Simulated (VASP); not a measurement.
# HgS (P3_221) in VASP: single point with PBE

Aim: the single point of HgS with PBE.

All numbers are computed with VASP 6.6.1; they aren't measurements. Logs are shortened: lines on timing, memory, paths and dates and some standing lists are left out, and cuts for length are marked.

## 1. The cell of the first run

It takes space group P3_221 (No. 154, trigonal). Conventional cell: a = 4.466 Å, b = 4.466 Å, c = 9.760 Å, α = 90.00°, β = 90.00°, γ = 120.00°. Within 3.1 Å of Hg (site symmetry 2) lie 2 S at 2.37 Å. Within 3.1 Å of S (site symmetry 2) lie 2 Hg at 2.37 Å.

## 2. Single point, PBE

INCAR

```
SYSTEM = HgS
PREC     = Accurate       ! precision mode
ENCUT    = 500            ! plane-wave cutoff, eV
EDIFF    = 1E-6           ! SCF threshold, eV
ISMEAR   = -1             ! smearing method
SIGMA    = 0.01           ! smearing width, eV
LREAL    = .FALSE.        ! projectors in reciprocal space
LASPH    = .TRUE.         ! aspherical terms in the spheres
NELM     = 120            ! most SCF steps
ALGO     = Normal         ! electronic algorithm
ISIF     = 2              ! what is computed and relaxed
LWAVE    = .FALSE.        ! write WAVECAR
LCHARG   = .FALSE.        ! write CHGCAR
GGA      = PE             ! functional
NBANDS   = 36             ! bands
GGA_COMPAT= .FALSE.
```

KPOINTS

```
regular mesh
0
G
  2 2 1
  0 0 0
```

POSCAR

```
HgS
1.0
    4.4661713200      0.0000000300      0.0000000000
   -2.2330856900      3.8678178100      0.0000000000
    0.0000000000      0.0000000000      9.7604129100
Hg S
3 3
Direct
    0.2305070000      0.0000000000      0.6666670000
    0.7694930000      0.7694930000      0.0000000000
    0.0000000000      0.2305070000      0.3333330000
    0.5533730000      0.0000000000      0.1666670000
    0.4466270000      0.4466270000      0.5000000000
    0.0000000000      0.5533730000      0.8333330000
```

Potentials or basis: VASP PAW PBE potentials, release 64 (Hg, S).

Run with:

```sh
cat potpaw_PBE.64/Hg/POTCAR potpaw_PBE.64/S/POTCAR > POTCAR
mpirun -np 1 vasp_std > vasp.out
```

OUTCAR:

```text
SYSTEM = HgS
   PREC = Accurate
   ENCUT = 500
   EDIFF = 1E-6
   ISMEAR = -1
   LREAL = .FALSE.
   LASPH = .TRUE.
   NELM = 120
   ISIF = 2
   GGA = PE

 ion  position               nearest neighbor table
   1  0.231  0.000  0.667-   6 2.37   5 2.37   2 3.71   3 3.71
   2  0.769  0.769  0.000-   6 2.37   4 2.37   1 3.71   3 3.71
   3  0.000  0.231  0.333-   4 2.37   5 2.37   2 3.71   1 3.71
   4  0.553  0.000  0.167-   3 2.37   2 2.37
   5  0.447  0.447  0.500-   3 2.37   1 2.37
   6  0.000  0.553  0.833-   1 2.37   2 2.37

  LATTYP: Found a hexagonal cell.
 ALAT       =     4.4661713200
 C/A-ratio  =     2.1854094280

  Lattice vectors:

 A1 = (   4.4661713200,   0.0000000300,   0.0000000000)
 A2 = (  -2.2330856900,   3.8678178100,   0.0000000000)
 A3 = (   0.0000000000,   0.0000000000,   9.7604129100)

Analysis of symmetry for initial positions (statically):
=====================================================================
 Subroutine PRICEL returns:
 Original cell was already a primitive cell.

 Routine SETGRP: Setting up the symmetry group for a
 hexagonal supercell.

 Subroutine GETGRP returns: Found  6 space group operations
 (whereof  2 operations were pure point group operations)
 out of a pool of 24 trial point group operations.

The static configuration has the point symmetry C_2 .
 The point group associated with its full space group is D_3 .

Analysis of symmetry for dynamics (positions and initial velocities):
=====================================================================
 Subroutine PRICEL returns:
 Original cell was already a primitive cell.

 Routine SETGRP: Setting up the symmetry group for a
 hexagonal supercell.

 Subroutine GETGRP returns: Found  6 space group operations
 (whereof  2 operations were pure point group operations)
 out of a pool of 24 trial point group operations.

The dynamic configuration has the point symmetry C_2 .
 The point group associated with its full space group is D_3 .

 Subroutine INISYM returns: Found  6 space group operations
 (whereof  2 operations are pure point group operations),
 and found     1 'primitive' translations

----------------------------------------------------------------------------------------

                                     Primitive cell

  volume of cell :     168.6047

  direct lattice vectors                    reciprocal lattice vectors
     4.466171320  0.000000030  0.000000000     0.223905427  0.129271861  0.000000000
[... 80 lines left out ...]
   TEBEG  =    0.0;   TEEND  =   0.0 temperature during run
   PSTRESS=    0.0 pullay stress
   NELECT =      54.0000    total number of electrons
   NUPDOWN=      -1.0000    fix difference up-down
   EMIN   =  10.00;   EMAX   =-10.00  energy-range for DOS
   EFERMI =   0.00;   METHOD = LEGACY
   ISMEAR =    -1;   SIGMA  =   0.01  broadening in eV -4-tet -1-fermi 0-gaus
   EFERMI_NEDOS =   21; number of points for ismear=-14 and -15
   IALGO  =     38    algorithm
   IMIX   =      4    mixing-type and parameters
     AMIX     =   0.40;   BMIX     =  1.00
     AMIX_MAG =   1.60;   BMIX_MAG =  1.00
  volume/ion in A,a.u.               =      28.10       189.63
  Fermi-wavevector in a.u.,A,eV,Ry     =   1.120081  2.116647 17.069627  1.254582
  Thomas-Fermi vector in A             =   2.256725
   LORBIT       =      0    0 simple, 1 ext, 2 COOP (PROOUT), +10 PAW based schemes
   GGA     = PE    functional components
   LHFCALC =     F    Hartree Fock is set to
   AEXX    =    0.0000 exact exchange contribution
   IVDW    =     0    specifies the selected vdW correction
   LEPSILON=     F    determine dielectric tensor
   LRPA    =     F    only Hartree local field effects (RPA)
 non-spin polarized calculation
  energy-cutoff  :      500.00
  volume of cell :      168.60
 maximum number of plane-waves:      4301
 NGX is ok and might be reduce to    36
   NGX = 17   NGY = 17   NGZ = 35

 number of electron      53.9999996 magnetization

 Free energy of the ion-electron system (eV)
  ---------------------------------------------------
  ext. energy  EPLUGINS =         0.00000000
  ---------------------------------------------------
  free energy    TOTEN  =       -13.13890793 eV

  energy without entropy =      -13.13890793  energy(sigma->0) =      -13.13890793

 E-fermi :   1.0384     XC(G=0):  -8.8026

 val. band max:        0.7895724876   @ k =   0.0000   0.0000   0.0000
 cond. band min:       2.6353825288   @ k =   0.0000   0.0000   0.0000
 fundamental gap:      1.8458100413
 Fermi energy:         1.0384109238

 k-point     1 :       0.0000    0.0000    0.0000
  band No.  band energies     occupation
      1     -11.8183      2.00000
      2     -10.9442      2.00000
      3     -10.9441      2.00000
      4      -6.1063      2.00000
      5      -6.1063      2.00000
      6      -5.6203      2.00000
[... 28 lines left out ...]
     35       7.2810      0.00000
     36       8.0562      0.00000

 k-point     2 :       0.5000   -0.0000    0.0000
  band No.  band energies     occupation
      1     -11.4979      2.00000
      2     -10.9559      2.00000
      3     -10.8379      2.00000
      4      -6.1373      2.00000
      5      -6.0834      2.00000
      6      -5.5944      2.00000
[... 28 lines left out ...]
     35       7.6346      0.00000
     36       7.7099      0.00000

------------------------ aborting loop because EDIFF is reached ----------------------------------------

  FORCE on cell =-STRESS in cart. coord.  units (eV):
  Direction    XX          YY          ZZ          XY          YZ          ZX
  --------------------------------------------------------------------------------------
  -------------------------------------------------------------------------------------
  Total        2.4131011      2.4131011      0.6984314     -0.0000000     -0.0000000      0.0000000
  in kB       22.9306580     22.9306581      6.6368919     -0.0000000     -0.0000000      0.0000000
  external PRESSURE =      17.4994027 kB  Pullay stress =       0.0000000 kB

 VOLUME and BASIS-vectors are now :
 -----------------------------------------------------------------------------
  energy-cutoff  :      500.00
  volume of cell :      168.60
      direct lattice vectors                 reciprocal lattice vectors
     4.466171320  0.000000030  0.000000000     0.223905427  0.129271861  0.000000000
    -2.233085690  3.867817810  0.000000000    -0.000000002  0.258543718  0.000000000
     0.000000000  0.000000000  9.760412910     0.000000000  0.000000000  0.102454682

 POSITION                                       TOTAL-FORCE (eV/Angst)
 -----------------------------------------------------------------------------------
      1.02948      0.00000      6.50695         0.003454      0.000000      0.000000
      1.71834      2.97626      0.00000        -0.001727     -0.002991     -0.000000
     -0.51474      0.89156      3.25347        -0.001727      0.002991     -0.000000
      2.47146      0.00000      1.62674        -0.102409     -0.000000      0.000000
      0.99736      1.72747      4.88021         0.051205      0.088689     -0.000000
     -1.23573      2.14035      8.13367         0.051205     -0.088689     -0.000000
 -----------------------------------------------------------------------------------
    total drift:                               -0.001952      0.001859     -0.000003

  FREE ENERGIE OF THE ION-ELECTRON SYSTEM (eV)
  ---------------------------------------------------
  free  energy   TOTEN  =       -13.1389079253 eV

  energy  without entropy=      -13.1389079253  energy(sigma->0) =      -13.13890793
```

Wall time 15 s (1 thread of AMD EPYC 7R13 (Zen 3), shared host); peak memory 0.24 GiB.

Results:

```yaml
Free_energy: -13.1389 eV
Pressure: 1.7 GPa
Largest_force: 0.102 eV/Å
Band_gap_on_the_k_mesh: 1.85 eV
```

Forces on the atoms (eV/Å):
```
Hg   0.003  0.000  0.000
Hg  -0.002 -0.003  0.000
Hg  -0.002  0.003  0.000
S   -0.102  0.000  0.000
S    0.051  0.089  0.000
S    0.051 -0.089  0.000
```

Caveat: the k points lie up to 0.81 Å⁻¹ apart, too coarse for converged energies, forces and pressures; spin-orbit coupling is left out, which moves the levels of the heavy elements.
